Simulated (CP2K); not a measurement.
Crystal: NbB2.

```
Nb B
1.0
     3.08600    0.00000    0.00000
    -1.54300    2.67255    0.00000
     0.00000    0.00000    3.30600
Nb B
1 2
Direct
  0.00000 0.00000 0.00000
  0.66667 0.33333 0.50000
  0.33333 0.66667 0.50000
```

Base run:

```yaml
Program: CP2K 2026.2
Functional: PBE
Potentials_or_basis: POTENTIAL_UZH Nb GTH-PBE0-q13, B GTH-PBE0-q3; DZVP-MOLOPT-SR-GTH basis
Density_cutoff: 6123 eV
k_mesh: 10 × 10 × 8
Occupations: fermi-dirac, width 0.05 eV
Spin: no spin polarisation
```

Its results: band gap on the k mesh none (metal or under the smearing width); pressure 7.5 GPa.

**Question.** The run is repeated on the same cell with these changes: potentials or basis from POTENTIAL_UZH Nb GTH-PBE0-q13, B GTH-PBE0-q3; DZVP-MOLOPT-SR-GTH basis to GTH_POTENTIALS Nb GTH-PBE-q13, B GTH-BLYP-q3; DZVP-MOLOPT-SR-GTH basis; potentials from Nb GTH-PBE0-q13 of POTENTIAL_UZH, B GTH-PBE0-q3 of POTENTIAL_UZH to Nb GTH-PBE-q13 of GTH_POTENTIALS, B GTH-BLYP-q3 of GTH_POTENTIALS. What comes out?

**Answer.** Band gap on the k mesh none (metal or under the smearing width); pressure 5.5 GPa.

Caveats: the basis of atomic orbitals isn't converged, which shifts pressures, moduli and gaps; the potentials were made for another functional, which shifts forces and pressure (some runs).

Cost: of two timed runs behind this (PBE single point; inputs of 3 atoms), the shorter took 2.5 min of wall time and the longer 2.6 min, on one thread of Arm Neoverse V1. Launch command: `OMP_NUM_THREADS=1 cp2k.psmp -i nbb2_scf.inp -o nbb2_scf.out`. The hosts were shared with other jobs, which can slow a run.
